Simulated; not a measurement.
# MnPt (P4/mmm): notebook, part 2 of 2

Earlier steps stand in the parts before.

### 3 Single point, PBE, collinear spin, ferromagnetic start

The input, input.yaml:

```yaml
crystal:
  lattice:
    - [2.83, 0.0, 0.0]
    - [0.0, 2.83, 0.0]
    - [0.0, 0.0, 3.66]
  atoms:
    - { symbol: Pt, position: [0.5, 0.5, 0.5] }
    - { symbol: Mn, position: [0.0, 0.0, 0.0], spin: 4.0 }
kpoints:
  mp_grid: { grid: [9, 9, 7] }
scf:
  occupations: { method: gaussian, width: 0.024 }
hamiltonian:
  xc: pbe
  pseudopotentials: { kind: all_electron, lapw: { basis_error: 0.001 } }
magnetization:
  spin_polarized: true
output:
  forces: true
  stress: true
  eigenvalues: true
```

Potentials or basis: all-electron LAPW, scalar-relativistic.

On the command line:

```bash
> dft run input.yaml --threads 2 --pin off --max-ram 6144MiB --backend cpu --events-out ev --progress --plain --runs-dir out
```

The log of the run:

```text
Warning: RAYON_NUM_THREADS=2 ignored (pool sized by the plan → 2); use --threads N
LAPW: plane waves up to 8.351 Å⁻¹, error target 1.0e-3 eV per atom; small_component_spin mean_spin; Mn in spheres of 1.315 Å, 15 of its electrons in bands, Dirac shells []; Pt in spheres of 1.397 Å, 42 of its electrons in bands, Dirac shells [] (how accurate: hamiltonian.pseudopotentials.lapw.basis_error, Limitations)
Engine: dft, aarch64-unknown-linux-gnu
Pseudopotentials: kind: all_electron
Pseudopotential: Pt, LAPW, valence charge 42, lapw/all_electron/scalar/gaussian/Pt, Koelling and Harmon's equation, gaussian nucleus
Pseudopotential: Mn, LAPW, valence charge 15, lapw/all_electron/scalar/gaussian/Mn, Koelling and Harmon's equation, gaussian nucleus
Functional definition: PBE
  parameter kappa = 0.804
  parameter beta = 0.06672455060314922
  exchange = pbe_x(kappa = kappa, mu = beta*pi^2/3)
  correlation = pbe_c(beta = beta)
Crystal: 2 atoms, lattice volume = 29.313 Å³
Basis set: ecut = 265.71886752690176 eV, 285 PW (Γ), exchange–correlation at level 2
Bands: 37, of which v1, the nominal top of the filled ones, is band 29 counted from 1 (28 counted from 0)
Symmetry: 16 space group operations
Space group: P4/mmm (ITA 123), of the structure as read, at distance tolerance 3.1e-5 Å
Magnetic group: BNS 123.339 (UNI 999), of the structure as read, at distance tolerance 3.1e-5 Å
k-points: 60 of 567
Non-local potential: Pt, projectors of the file, none
Non-local potential: Mn, projectors of the file, none
Initial density: superposition of atomic densities (chi_scale 0.1, normalization cell)
Starting moments: Σ|m| = 4 μB on 1 of 2 sites
Initial wavefunctions: plane waves of lowest kinetic energy (no species holds an atomic orbital)
[... 20 lines left out ...]
SCF iter  13: F=-532486.068583 eV  HF=-532486.068583 eV  |F-HF|=5.12e-9  |Δ(HF+E_count)|=   2.21e-9  Δρ=1.80e-6 (↑1.80e-6 ↓1.52e-6)  dr2=2.00e-9  dr2_m=1.98e-10  M=4.162 μB ∫|m|=4.269 μB  ethr=1.38e-10  ⟨swp⟩=2.1  Hψ=12565  notcnv=0
SCF 1 converged in 13 iterations: F = -532486.068583 eV  dr2 = 2.00e-9
SCF converged after 13 iterations
Magnetization: 4.1623 μB (30.5811 up, 26.4189 down)
Absolute magnetization: 4.2689 μB (∫|ρ↑−ρ↓|)
Spin contamination: 0.1037 ħ² per cell (⟨S²⟩ above its minimum at these occupations)
Per-site moments (μB) at R_I (Å): [(0.3520760966338159, 1.3966228004304162), (3.7859436107056847, 1.3150832641815093)]
Free energy (F): -532486.068583 eV
Harris-Foulkes:  -532486.068583 eV  (|F-HF|=5.12e-9)
Internal energy: -532486.067971 eV  (E = F + TS)
E sigma→0 (E₀):  -532486.068277 eV
Entropy (-TS):   -0.000612 eV (-0.306 meV/atom)
Fermi energy:    22.369639 eV
--- Per-component energies (eV) ---
  E_band       = -3703.961593
  E_kinetic    = 600820.824280
  E_xc         = -11119.639994
  E_electrostatic = -1122187.252257  (all electrons and nuclei)
  E_smearing   = -0.000612  (= −TS)
  E_closure    = 0.000000  (closes the sum)
  E_atoms      = -532469.954151  (free atoms, spherical and without spin; not in F)
  Σ components = -532486.068583   (vs F -532486.068583, Δ=0.00e0)
  Basis errors (estimates in eV, not in F): energy 2.5e-4 per atom: plane waves 2.1e-4 (1.1e-4 summed), levels above the bands 0.0e0, relativity 4.3e-8, radial functions 4.6e-5, core shells 8.0e-8; eigenvalues (radial functions only) 4.4e-6; not estimated: angular momenta, meshes, grids; target (lapw.basis_error) 1.0e-3; muffin-tin radii Mn 1.315 Å, Pt 1.397 Å
--- Forces (eV/Å), atoms counted from 1 ---
  atom   1  Pt     0.00000000    -0.00000000     0.00000000
  atom   2  Mn    -0.00000000     0.00000000     0.00000000
  max |Σ_I F_I| component: 1.11e-29 eV/Å
--- Stress (GPa, compression-positive) ---
        5.902916       0.000000       0.000000
        0.000000       5.902916       0.000000
        0.000000       0.000000       1.485554
  P = ⅓ Tr σ = 4.4305 GPa (44.305 kbar)
--- Band table (eV; the first three rows and the last of 120) ---
  k-point 0 ↑: bands = ["-280.8266", "-280.8172", "-280.8074", "-280.8074", "-280.7690", "-76.1172", "-58.6433", "-44.5670", "-44.5651", "-44.5651", "-44.5580", "-44.5305", "-44.5305", "-44.5235", "-30.3569", "-30.2761", "-30.2761", "-27.3507", "-27.3507", "-27.3289", "13.0758", "16.3319", "16.5052", "19.1012", "19.1012", "19.7413", "20.3877", "21.0258", "21.9398", "22.2815", "22.2815", "25.2864", "32.6422", "32.8303", "32.8303", "38.8432", "39.8844"]
  k-point 1 ↑: bands = ["-280.8266", "-280.8172", "-280.8074", "-280.8074", "-280.7690", "-76.1172", "-58.6433", "-44.5670", "-44.5651", "-44.5651", "-44.5580", "-44.5305", "-44.5305", "-44.5235", "-30.3568", "-30.2756", "-30.2756", "-27.3513", "-27.3513", "-27.3321", "13.3454", "16.4456", "16.6006", "19.1959", "19.1959", "19.5961", "20.4546", "20.9175", "21.8596", "22.0162", "22.0162", "24.0658", "33.4028", "33.4028", "34.1712", "38.1988", "40.4361"]
  k-point 2 ↑: bands = ["-280.8266", "-280.8172", "-280.8074", "-280.8074", "-280.7690", "-76.1171", "-58.6433", "-44.5671", "-44.5651", "-44.5651", "-44.5580", "-44.5305", "-44.5305", "-44.5235", "-30.3564", "-30.2744", "-30.2744", "-27.3525", "-27.3525", "-27.3393", "14.0879", "16.7026", "16.8536", "19.2331", "19.4783", "19.4783", "20.6263", "20.6420", "21.3861", "21.3861", "21.6425", "21.9482", "34.9246", "34.9246", "36.9120", "37.5703", "40.4824"]
  k-point 59 ↓: bands = ["-280.7801", "-280.7761", "-280.7761", "-280.7735", "-280.7470", "-75.8586", "-54.5454", "-44.5089", "-44.5030", "-44.5030", "-44.4957", "-44.4899", "-44.4841", "-44.4841", "-30.1558", "-30.1553", "-30.0326", "-23.4388", "-23.4386", "-23.3545", "17.1000", "17.9253", "17.9955", "20.1755", "21.3736", "21.4781", "21.6789", "23.0285", "24.5347", "25.3585", "28.2988", "29.9491", "29.9607", "31.1219", "31.8479", "32.1597", "33.6007"]
```

It took 32 s on 2 threads of Arm Neoverse V1, shared host; peak memory 0.59 GiB.

Results:

```
Free energy            : -532486.0686 eV
Pressure               : 4.4 GPa
Band gap on the k mesh : none (metal or under the smearing width)
Net moment             : 4.16 μB per cell
Absolute moment        : 4.27 μB per cell
Site moments           : Pt +0.35; Mn +3.79 μB
```

Spin-orbit coupling is left out, which matters for the levels of Pt.

### 4 Single point, PBEsol, collinear spin, ferromagnetic start

Edit input.yaml of step 3 so:

```diff
@@ -11,5 +11,5 @@
 scf:
-  occupations: { method: gaussian, width: 0.024 }
+  occupations: { method: gaussian, width: 0.05 }
 hamiltonian:
-  xc: pbe
+  xc: pbesol
   pseudopotentials: { kind: all_electron, lapw: { basis_error: 0.001 } }
```

Potentials or basis: all-electron LAPW, scalar-relativistic.

On the command line:

```bash
> dft run input.yaml --threads 2 --pin off --max-ram 6144MiB --backend cpu --events-out ev --progress --plain --runs-dir out
```

The log of the run:

```text
Warning: RAYON_NUM_THREADS=2 ignored (pool sized by the plan → 2); use --threads N
LAPW: plane waves up to 8.351 Å⁻¹, error target 1.0e-3 eV per atom; small_component_spin mean_spin; Mn in spheres of 1.315 Å, 15 of its electrons in bands, Dirac shells []; Pt in spheres of 1.397 Å, 42 of its electrons in bands, Dirac shells [] (how accurate: hamiltonian.pseudopotentials.lapw.basis_error, Limitations)
Engine: dft, aarch64-unknown-linux-gnu
[... 71 lines left out ...]
  k-point 0 ↑: bands = ["-280.8408", "-280.8310", "-280.8221", "-280.8221", "-280.7842", "-76.3261", "-58.5056", "-44.7941", "-44.7916", "-44.7916", "-44.7845", "-44.7578", "-44.7578", "-44.7515", "-30.5208", "-30.4399", "-30.4399", "-27.3328", "-27.3328", "-27.3224", "12.8343", "16.1476", "16.3227", "18.9313", "18.9313", "19.6081", "20.2388", "20.8961", "21.7945", "22.1334", "22.1334", "25.0432", "32.4526", "32.5864", "32.5864", "38.5990", "39.7033"]
  k-point 1 ↑: bands = ["-280.8408", "-280.8310", "-280.8221", "-280.8221", "-280.7842", "-76.3261", "-58.5056", "-44.7941", "-44.7916", "-44.7916", "-44.7845", "-44.7578", "-44.7578", "-44.7515", "-30.5207", "-30.4394", "-30.4394", "-27.3333", "-27.3333", "-27.3256", "13.1037", "16.2601", "16.4178", "19.0261", "19.0261", "19.4623", "20.3064", "20.7868", "21.7133", "21.8654", "21.8654", "23.8342", "33.1614", "33.1614", "33.9714", "37.9802", "40.2109"]
  k-point 2 ↑: bands = ["-280.8408", "-280.8310", "-280.8221", "-280.8221", "-280.7842", "-76.3260", "-58.5056", "-44.7941", "-44.7916", "-44.7916", "-44.7845", "-44.7578", "-44.7578", "-44.7515", "-30.5205", "-30.4383", "-30.4383", "-27.3346", "-27.3346", "-27.3327", "13.8455", "16.5112", "16.6693", "19.0985", "19.3085", "19.3085", "20.4915", "20.4965", "21.2306", "21.2306", "21.4930", "21.7361", "34.6872", "34.6872", "36.6968", "37.3641", "40.2544"]
  k-point 59 ↓: bands = ["-280.7947", "-280.7893", "-280.7893", "-280.7869", "-280.7596", "-76.0785", "-54.4890", "-44.7360", "-44.7301", "-44.7301", "-44.7222", "-44.7147", "-44.7097", "-44.7097", "-30.3370", "-30.3365", "-30.2124", "-23.5019", "-23.5017", "-23.4184", "16.9277", "17.7580", "17.8287", "20.0075", "21.1888", "21.2971", "21.5053", "22.8347", "24.2957", "25.1416", "28.1165", "29.7592", "29.7753", "30.9437", "31.6262", "31.9513", "33.4172"]
```

Wall time 32 s (2 threads of Arm Neoverse V1, shared host); peak memory 0.58 GiB.

What came out:

```
Free energy            : -532316.6396 eV
Pressure               : -4.2 GPa
Band gap on the k mesh : none (metal or under the smearing width)
Net moment             : 4.13 μB per cell
Absolute moment        : 4.22 μB per cell
Site moments           : Pt +0.35; Mn +3.75 μB
```

Stress tensor (GPa, compression positive):
```
-2.97  0.00  0.00
 0.00 -2.97  0.00
 0.00  0.00 -6.57
```

The run has no spin-orbit coupling, so splittings on Pt are missing.

### 5 Summary

```csv
task,level,cell,cutoff (eV),smearing,gap on the mesh (eV),pressure (GPa),moment (μB)
relaxation of cell and atoms,BLYP+D3(BJ),relaxed,-,fermi-dirac 0.05 eV,-,0.0,4.34
single point,PBE,as given,266,gaussian 0.024 eV,none,4.4,4.16
single point,PBEsol,as given,266,gaussian 0.05 eV,none,-4.2,4.13
```

Alike in all rows: potentials or basis all-electron LAPW, scalar-relativistic; spin collinear, ferromagnetic start; k mesh 9 × 9 × 7; basis error allowed 0.001 eV/atom.

Compare energies only between runs with the same functional and basis.
